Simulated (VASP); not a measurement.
# NbB2 (P6/mmm) in VASP: a series of runs

The runs below take NbB2 through single point, with PBEsol.

All numbers are computed with VASP 6.6.1; they aren't measurements. Logs are shortened: lines on timing, memory, paths and dates and some standing lists are left out, and cuts for length are marked.

## 1. The structure

The structure is hexagonal, space group P6/mmm (No. 191). The conventional cell has a = 3.086 Å, b = 3.086 Å, c = 3.306 Å, α = 90.00°, β = 90.00°, γ = 120.00°. Nb (site symmetry 6/mmm) has 12 B at 2.43 Å as nearest neighbours. B (site symmetry -6m2) is surrounded by 3 B at 1.78 Å.

## 2. Single point, PBEsol

File INCAR:

```
SYSTEM = NbB2
ALGO = Fast
EDIFF = 1E-7
ENCUT = 520
GGA = PS
ISIF = 2
ISMEAR = 0
LASPH = .True.
LCHARG = .False.
LREAL = .False.
LWAVE = .False.
NBANDS = 16
NELM = 60
PREC = Accurate
SIGMA = 0.1
```

File KPOINTS:

```
k-points
0
Gamma
  9 9 6
  0 0 0
```

File POSCAR:

```
NbB2
1.0
    3.0860000000      0.0000000000      0.0000000000
   -1.5430000000      2.6725544000      0.0000000000
    0.0000000000      0.0000000000      3.3060000000
Nb B
1 2
Direct
    0.0000000000      0.0000000000      0.0000000000
    0.3333333300      0.6666666700      0.5000000000
    0.6666666700      0.3333333300      0.5000000000
```

Potentials or basis: VASP PAW PBE potentials, release 64 (Nb_sv, B).

Command:

```sh
$ cat potpaw_PBE.64/Nb_sv/POTCAR potpaw_PBE.64/B/POTCAR > POTCAR
$ mpirun -np 1 vasp_std > vasp.out
```

OUTCAR:

```text
SYSTEM = NbB2
   EDIFF = 1E-7
   ENCUT = 520
   GGA = PS
   ISIF = 2
   ISMEAR = 0
   LASPH = .True.
   LREAL = .False.
   NELM = 60
   PREC = Accurate

 ion  position               nearest neighbor table
   1  0.000  0.000  0.000-   2 2.43   3 2.43   2 2.43   3 2.43   3 2.43   3 2.43   2 2.43   2 2.43
                             3 2.43   3 2.43   2 2.43   2 2.43
   2  0.333  0.667  0.500-   3 1.78   3 1.78   3 1.78   1 2.43   1 2.43   1 2.43   1 2.43   1 2.43
                             1 2.43
   3  0.667  0.333  0.500-   2 1.78   2 1.78   2 1.78   1 2.43   1 2.43   1 2.43   1 2.43   1 2.43
                             1 2.43

  LATTYP: Found a hexagonal cell.
 ALAT       =     3.0860000000
 C/A-ratio  =     1.0712896954

  Lattice vectors:

 A1 = (   3.0860000000,   0.0000000000,   0.0000000000)
 A2 = (  -1.5430000000,   2.6725544000,   0.0000000000)
 A3 = (   0.0000000000,   0.0000000000,   3.3060000000)

Analysis of symmetry for initial positions (statically):
=====================================================================
 Subroutine PRICEL returns:
 Original cell was already a primitive cell.

 Routine SETGRP: Setting up the symmetry group for a
 hexagonal supercell.

 Subroutine GETGRP returns: Found 24 space group operations
 (whereof 24 operations were pure point group operations)
 out of a pool of 24 trial point group operations.

The static configuration has the point symmetry D_6h.

Analysis of symmetry for dynamics (positions and initial velocities):
=====================================================================
 Subroutine PRICEL returns:
 Original cell was already a primitive cell.

 Routine SETGRP: Setting up the symmetry group for a
 hexagonal supercell.

 Subroutine GETGRP returns: Found 24 space group operations
 (whereof 24 operations were pure point group operations)
 out of a pool of 24 trial point group operations.

The dynamic configuration has the point symmetry D_6h.

 Subroutine INISYM returns: Found 24 space group operations
 (whereof 24 operations are pure point group operations),
 and found     1 'primitive' translations

----------------------------------------------------------------------------------------

                                     Primitive cell

  volume of cell :      27.2662

  direct lattice vectors                    reciprocal lattice vectors
     3.086000000  0.000000000  0.000000000     0.324044070  0.187086931  0.000000000
    -1.543000000  2.672554400  0.000000000     0.000000000  0.374173862  0.000000000
     0.000000000  0.000000000  3.306000000     0.000000000  0.000000000  0.302480339

  length of vectors
     3.086000000  3.086000003  3.306000000     0.374173862  0.374173862  0.302480339

  position of ions in fractional coordinates (direct lattice)
     0.000000000  0.000000000  0.000000000
     0.333333330  0.666666670  0.500000000
     0.666666670  0.333333330  0.500000000

  ion indices of the primitive-cell ions
   primitive index   ion index
                 1           1
                 2           2
                 3           3

----------------------------------------------------------------------------------------

 KPOINTS: k-points

Automatic generation of k-mesh.
 Grid dimensions read from file:
 generate k-points for:    9    9    6

 Generating k-lattice:

  Cartesian coordinates                     Fractional coordinates (reciprocal lattice)
     0.036004897  0.020787437  0.000000000     0.111111111  0.000000000  0.000000000
     0.000000000  0.041574874  0.000000000     0.000000000  0.111111111  0.000000000
     0.000000000  0.000000000  0.050413390     0.000000000  0.000000000  0.166666667

  Length of vectors
     0.041574874  0.041574874  0.050413390

  Shift w.r.t. Gamma in fractional coordinates (k-lattice)
     0.000000000  0.000000000  0.000000000

 Subroutine IBZKPT returns following result:
 ===========================================

 Found     48 irreducible k-points:

 Following reciprocal coordinates:
            Coordinates               Weight
  0.000000  0.000000  0.000000      1.000000
  0.111111  0.000000  0.000000      6.000000
  0.222222  0.000000  0.000000      6.000000
  0.333333  0.000000  0.000000      6.000000
  0.444444  0.000000  0.000000      6.000000
  0.111111  0.111111  0.000000      6.000000
[... 16 lines left out ...]
  0.333333  0.222222  0.166667     24.000000
  0.333333  0.333333  0.166667      4.000000
 [... further k-points ...]
   k-points           NKPTS =     48   k-points in BZ     NKDIM =     48   number of bands    NBANDS=     16
   number of dos      NEDOS =    301   number of ions     NIONS =      3
   total plane-waves  NPLWV =  16128
   dimension x,y,z NGX =    24 NGY =   24 NGZ =   28
   dimension x,y,z NGXF=    48 NGYF=   48 NGZF=   56
   ions per type =               1   2
   NGX,Y,Z   is equivalent  to a cutoff of  12.93, 12.93, 14.08 a.u.
   NGXF,Y,Z  is equivalent  to a cutoff of  25.86, 25.86, 28.16 a.u.
 SYSTEM =  NbB2
   PREC   = accura    normal or accurate (medium, high low for compatibility)
   ISTART =      0    job   : 0-new  1-cont  2-samecut
   ICHARG =      2    charge: 1-file 2-atom 10-const
   ISPIN  =      1    spin polarized calculation?
   LNONCOLLINEAR =      F non collinear calculations
   LSORBIT =      F    spin-orbit coupling
   LASPH  =      T    aspherical Exc in radial PAW
   ENCUT  =  520.0 eV  38.22 Ry    6.18 a.u.   5.74  5.74  6.15*2*pi/ulx,y,z
   NELM   =     60;   NELMIN=  2; NELMDL= -5     # of ELM steps
   EDIFF  = 0.1E-06   stopping-criterion for ELM
   LREAL  =      F    real-space projection
   EDIFFG = 0.1E-05   stopping-criterion for IOM
   NSW    =      0    number of steps for IOM
   IBRION =     -1    ionic relax: 0-MD 1-quasi-New 2-CG
   NFREE  =      0    steps in history (QN), initial steepest desc. (CG)
   ISIF   =      2    stress and relaxation
   ISYM   =      2    0-nonsym 1-usesym 2-fastsym
   POTIM  = 0.5000    time-step for ionic-motion
   TEBEG  =    0.0;   TEEND  =   0.0 temperature during run
   PSTRESS=    0.0 pullay stress
   NELECT =      19.0000    total number of electrons
   NUPDOWN=      -1.0000    fix difference up-down
   EMIN   =  10.00;   EMAX   =-10.00  energy-range for DOS
   EFERMI =   0.00;   METHOD = LEGACY
[... 44 lines left out ...]
  band No.  band energies     occupation
      1     -42.9755      2.00000
      2     -19.1955      2.00000
      3     -18.7236      2.00000
      4     -18.7236      2.00000
      5      -1.7273      2.00000
      6       8.2785      2.00000
[... 8 lines left out ...]
     15      16.9624      0.00000
     16      17.1012      0.00000

 k-point     2 :       0.1111    0.0000    0.0000
  band No.  band energies     occupation
      1     -42.9645      2.00000
      2     -19.1795      2.00000
      3     -18.8209      2.00000
      4     -18.7454      2.00000
      5      -1.4720      2.00000
      6       7.6739      2.00000
[... 8 lines left out ...]
     15      18.0515      0.00000
     16      18.5008      0.00000

 k-point     3 :       0.2222    0.0000    0.0000
  band No.  band energies     occupation
      1     -42.9363      2.00000
      2     -19.1388      2.00000
      3     -19.0608      2.00000
      4     -18.8000      2.00000
      5      -0.7528      2.00000
      6       6.3236      2.00000
[... 8 lines left out ...]
     15      18.8487      0.00000
     16      20.3136      0.00000

 k-point     4 :       0.3333    0.0000    0.0000
  band No.  band energies     occupation
      1     -42.9040      2.00000
      2     -19.3236      2.00000
      3     -19.0921      2.00000
      4     -18.8615      2.00000
      5       0.3210      2.00000
      6       4.7891      2.00000
[... 8 lines left out ...]
     15      19.8726      0.00000
     16      21.9812      0.00000

 k-point     5 :       0.4444    0.0000    0.0000
  band No.  band energies     occupation
      1     -42.8828      2.00000
      2     -19.4898      2.00000
      3     -19.0614      2.00000
      4     -18.9011      2.00000
      5       1.5972      2.00000
      6       3.2912      2.00000
[... 8 lines left out ...]
     15      20.3653      0.00000
     16      21.3189      0.00000

 k-point     6 :       0.1111    0.1111    0.0000
  band No.  band energies     occupation
      1     -42.9448      2.00000
      2     -19.1512      2.00000
      3     -18.9805      2.00000
      4     -18.7925      2.00000
      5      -0.9841      2.00000
      6       6.8054      2.00000
[... 8 lines left out ...]
     15      18.8453      0.00000
     16      19.9624      0.00000

 k-point     7 :       0.2222    0.1111    0.0000
  band No.  band energies     occupation
      1     -42.9145      2.00000
      2     -19.2112      2.00000
      3     -19.1074      2.00000
      4     -18.8711      2.00000
      5      -0.0825      2.00000
      6       5.5479      2.00000
[... 8 lines left out ...]
     15      19.2329      0.00000
     16      21.2475      0.00000

 k-point     8 :       0.3333    0.1111    0.0000
  band No.  band energies     occupation
      1     -42.8878      2.00000
      2     -19.4069      2.00000
      3     -19.0687      2.00000
      4     -18.9403      2.00000
      5       1.1189      2.00000
      6       4.1142      2.00000
[... 8 lines left out ...]
     15      20.3728      0.00000
     16      21.4847      0.00000

 k-point     9 :       0.4444    0.1111    0.0000
  band No.  band energies     occupation
      1     -42.8771      2.00000
      2     -19.4827      2.00000
      3     -19.0533      2.00000
      4     -18.9674      2.00000
      5       2.2498      2.00000
      6       2.9004      2.00000
[... 8 lines left out ...]
     15      20.6495      0.00000
     16      21.3754      0.00000
[... 172 lines left out ...]
 k-point    19 :       0.2222    0.1111    0.1667
  band No.  band energies     occupation
      1     -42.9087      2.00000
      2     -19.2091      2.00000
      3     -19.1861      2.00000
      4     -18.8612      2.00000
      5       0.1916      2.00000
      6       5.4991      2.00000
[... 8 lines left out ...]
     15      19.9878      0.00000
     16      21.3696      0.00000

 k-point    20 :       0.3333    0.1111    0.1667
  band No.  band energies     occupation
      1     -42.8820      2.00000
      2     -19.3924      2.00000
      3     -19.1542      2.00000
      4     -18.9294      2.00000
      5       1.2616      2.00000
      6       3.9693      2.00000
[... 8 lines left out ...]
     15      20.5437      0.00000
     16      22.4566      0.00000

 k-point    21 :       0.4444    0.1111    0.1667
  band No.  band energies     occupation
      1     -42.8714      2.00000
      2     -19.4672      2.00000
      3     -19.1375      2.00000
      4     -18.9562      2.00000
      5       2.4246      2.00000
      6       2.6495      2.00000
[... 8 lines left out ...]
     15      21.0450      0.00000
     16      22.3356      0.00000

 k-point    22 :       0.2222    0.2222    0.1667
  band No.  band energies     occupation
      1     -42.8840      2.00000
      2     -19.3215      2.00000
      3     -19.1571      2.00000
      4     -18.9855      2.00000
      5       1.1064      2.00000
      6       4.7239      2.00000
[... 8 lines left out ...]
     15      21.4923      0.00000
     16      22.3323      0.00000

 k-point    23 :       0.3333    0.2222    0.1667
  band No.  band energies     occupation
      1     -42.8678      2.00000
      2     -19.3783      2.00000
      3     -19.1317      2.00000
      4     -19.0885      2.00000
      5       2.2420      2.00000
      6       3.5757      2.00000
[... 8 lines left out ...]
     15      22.2659      0.00000
     16      22.4158      0.00000

 k-point    24 :       0.3333    0.3333    0.1667
  band No.  band energies     occupation
      1     -42.8622      2.00000
      2     -19.2626      2.00000
      3     -19.2626      2.00000
      4     -19.1227      2.00000
      5       3.1992      2.00000
      6       3.1992      2.00000
[... 8 lines left out ...]
     15      22.1285      0.00000
     16      23.2718      0.00000

 [... further k-points ...]
[... 5 lines left out ...]
  --------------------------------------------------------------------------------------
  -------------------------------------------------------------------------------------
  Total        0.2186062      0.2186062     -0.1434640      0.0000000     -0.0000000      0.0000000
  in kB       12.8454026     12.8454026     -8.4300121      0.0000000     -0.0000000      0.0000000
  external PRESSURE =       5.7535977 kB  Pullay stress =       0.0000000 kB

 VOLUME and BASIS-vectors are now :
 -----------------------------------------------------------------------------
  energy-cutoff  :      520.00
  volume of cell :       27.27
      direct lattice vectors                 reciprocal lattice vectors
     3.086000000  0.000000000  0.000000000     0.324044070  0.187086931  0.000000000
    -1.543000000  2.672554400  0.000000000     0.000000000  0.374173862  0.000000000
     0.000000000  0.000000000  3.306000000     0.000000000  0.000000000  0.302480339

 POSITION                                       TOTAL-FORCE (eV/Angst)
 -----------------------------------------------------------------------------------
      0.00000      0.00000      0.00000         0.000000      0.000000      0.000000
     -0.00000      1.78170      1.65300         0.000000      0.000000      0.000000
      1.54300      0.89085      1.65300        -0.000000     -0.000000     -0.000000
 -----------------------------------------------------------------------------------
    total drift:                                0.000000     -0.000000     -0.000000

  FREE ENERGIE OF THE ION-ELECTRON SYSTEM (eV)
  ---------------------------------------------------
  free  energy   TOTEN  =       -27.3840621470 eV

  energy  without entropy=      -27.3765546652  energy(sigma->0) =      -27.38030841
```

Wall time 25 s (1 thread of Intel Xeon Platinum 8488C (Sapphire Rapids), shared host); peak memory 0.15 GiB.

Results:

* Free energy: -27.3841 eV
* Pressure: 0.6 GPa
* Band gap on the k mesh: none (metal or under the smearing width)

Stress tensor (GPa, compression positive):
```
 1.28  0.00  0.00
 0.00  1.28  0.00
 0.00  0.00 -0.84
```

Caveat: the PAW data sets were made with another functional, which shifts forces and pressure a little.

## 3. Single point, PBEsol

INCAR is that of step 2.

File KPOINTS:

```
k-points
0
Gamma
  9 9 8
  0 0 0
```

POSCAR is that of step 2.

Potentials or basis: VASP PAW PBE potentials, release 64 (Nb_sv, B).

Command:

```sh
$ cat potpaw_PBE.64/Nb_sv/POTCAR potpaw_PBE.64/B/POTCAR > POTCAR
$ mpirun -np 1 vasp_std > vasp.out
```

Run time: 31 s. Hardware: 1 thread of Intel Xeon Platinum 8488C (Sapphire Rapids), shared host; peak memory 0.16 GiB.

Results (log left out):

```
Free energy            : -27.4107 eV
Pressure               : 0.3 GPa
Band gap on the k mesh : none (metal or under the smearing width)
```

Stress tensor (GPa, compression positive):
```
 0.93  0.00  0.00
 0.00  0.93  0.00
 0.00  0.00 -1.10
```

Levels at points of the mesh, in eV from the Fermi level:
| k point | band 6 | band 7 | band 8 | band 9 | band 10 | band 11 | band 12 | band 13 |
| --- | --- | --- | --- | --- | --- | --- | --- | --- |
| (0.00, 0.00, 0.00) | -4.35 | -4.33 | -4.33 | -3.15 | 1.30 | 1.30 | 3.20 | 3.20 |
| (0.00, 0.00, 0.50) | -8.66 | -1.94 | -1.94 | -1.76 | -1.76 | -1.17 | -1.17 | 0.64 |

Caveat: the PAW data sets were made with another functional, which shifts forces and pressure a little.

## 4. Single point, PBEsol

INCAR is that of step 3.

File KPOINTS:

```
k-points
0
Gamma
  12 12 10
  0 0 0
```

POSCAR is that of step 3.

Command:

```sh
$ cat potpaw_PBE.64/Nb_sv/POTCAR potpaw_PBE.64/B/POTCAR > POTCAR
$ mpirun -np 1 vasp_std > vasp.out
```

It took 55 s on 1 thread of Intel Xeon Platinum 8488C (Sapphire Rapids), shared host; peak memory 0.18 GiB.

Results (log left out):

```yaml
Free_energy: -27.4101 eV
Pressure: 0.3 GPa
Band_gap_on_the_k_mesh: none (metal or under the smearing width)
```

Stress tensor (GPa, compression positive):
```
 1.04  0.00  0.00
 0.00  1.04  0.00
 0.00  0.00 -1.30
```

Levels at points of the mesh, in eV from the Fermi level:
```tsv
k point	band 5	band 6	band 7	band 8	band 9	band 10	band 11	band 12	band 13	band 14
(0.00, 0.00, 0.00)	-14.39	-4.40	-4.37	-4.37	-3.20	1.26	1.26	3.16	3.16	4.30
(0.50, 0.00, 0.00)	-10.63	-9.83	-5.31	-4.56	-4.29	0.31	1.72	2.62	3.23	5.99
(0.00, 0.00, 0.50)	-12.00	-8.70	-1.99	-1.99	-1.80	-1.80	-1.22	-1.22	0.60	4.28
(0.50, 0.00, 0.50)	-11.43	-8.22	-6.33	-5.91	-3.43	2.15	2.99	3.59	5.11	5.17
```

Caveat: the PAW data sets were made with another functional, which shifts forces and pressure a little.

## 5. Single point, PBEsol

INCAR is that of step 4.

File KPOINTS:

```
k-points
0
Gamma
  18 18 14
  0 0 0
```

POSCAR is that of step 4.

Command:

```sh
$ cat potpaw_PBE.64/Nb_sv/POTCAR potpaw_PBE.64/B/POTCAR > POTCAR
$ mpirun -np 1 vasp_std > vasp.out
```

Run time: 2.4 min. Hardware: 1 thread of Intel Xeon Platinum 8488C (Sapphire Rapids), shared host; peak memory 0.25 GiB.

Results (log left out):

| Item | Value |
| --- | --- |
| Free energy | -27.4050 eV |
| Pressure | 0.3 GPa |
| Band gap on the k mesh | none (metal or under the smearing width) |

Stress tensor (GPa, compression positive):
```
 1.22  0.00  0.00
 0.00  1.22  0.00
 0.00  0.00 -1.52
```

Levels at points of the mesh, in eV from the Fermi level:
| k point | band 5 | band 6 | band 7 | band 8 | band 9 | band 10 | band 11 | band 12 | band 13 | band 14 |
| --- | --- | --- | --- | --- | --- | --- | --- | --- | --- | --- |
| (0.00, 0.00, 0.00) | -14.38 | -4.39 | -4.37 | -4.37 | -3.20 | 1.27 | 1.27 | 3.16 | 3.16 | 4.31 |
| (0.50, 0.00, 0.00) | -10.63 | -9.83 | -5.31 | -4.55 | -4.28 | 0.31 | 1.72 | 2.63 | 3.23 | 6.00 |
| (0.00, 0.00, 0.50) | -12.00 | -8.70 | -1.99 | -1.99 | -1.80 | -1.80 | -1.21 | -1.21 | 0.61 | 4.28 |
| (0.50, 0.00, 0.50) | -11.43 | -8.22 | -6.33 | -5.90 | -3.43 | 2.16 | 3.00 | 3.59 | 5.12 | 5.17 |

Caveat: the PAW data sets were made with another functional, which shifts forces and pressure a little.

## 6. Single point, PBEsol

INCAR is that of step 5.

File KPOINTS:

```
k-points
0
Gamma
  21 21 16
  0 0 0
```

POSCAR is that of step 5.

Potentials or basis: VASP PAW PBE potentials, release 64 (Nb_sv, B).

Command:

```sh
$ cat potpaw_PBE.64/Nb_sv/POTCAR potpaw_PBE.64/B/POTCAR > POTCAR
$ mpirun -np 1 vasp_std > vasp.out
```

It took 3.4 min on 1 thread of Intel Xeon Platinum 8488C (Sapphire Rapids), shared host; peak memory 0.3 GiB.

It converged, with:

| Property | Result |
| --- | --- |
| Free energy | -27.4073 eV |
| Pressure | 0.3 GPa |
| Band gap on the k mesh | none (metal or under the smearing width) |

Stress tensor (GPa, compression positive):
```
 1.24  0.00  0.00
 0.00  1.24  0.00
 0.00  0.00 -1.68
```

Levels at points of the mesh, in eV from the Fermi level:
| k point | band 6 | band 7 | band 8 | band 9 | band 10 | band 11 | band 12 | band 13 |
| --- | --- | --- | --- | --- | --- | --- | --- | --- |
| (0.00, 0.00, 0.00) | -4.40 | -4.38 | -4.38 | -3.21 | 1.25 | 1.25 | 3.15 | 3.15 |
| (0.00, 0.00, 0.50) | -8.71 | -2.00 | -2.00 | -1.81 | -1.81 | -1.22 | -1.22 | 0.60 |

Caveat: the PAW data sets were made with another functional, which shifts forces and pressure a little.

## 7. Overview

```csv
k mesh,gap on the mesh (eV),pressure (GPa)
9 × 9 × 6,none,0.6
9 × 9 × 8,none,0.3
12 × 12 × 10,none,0.3
18 × 18 × 14,none,0.3
21 × 21 × 16,none,0.3
```

Alike in all rows: task single point; level PBEsol; potentials or basis VASP PAW PBE potentials, release 64 (Nb_sv, B); no spin polarisation; cell as given; cutoff (eV) 520; smearing gaussian 0.1 eV.

Every run on the cell as given and a fine mesh finds a metal.

Caveats: the PAW data sets were made with another functional, which shifts forces and pressure a little.

Absolute energies hang on the potentials; compare differences alone.
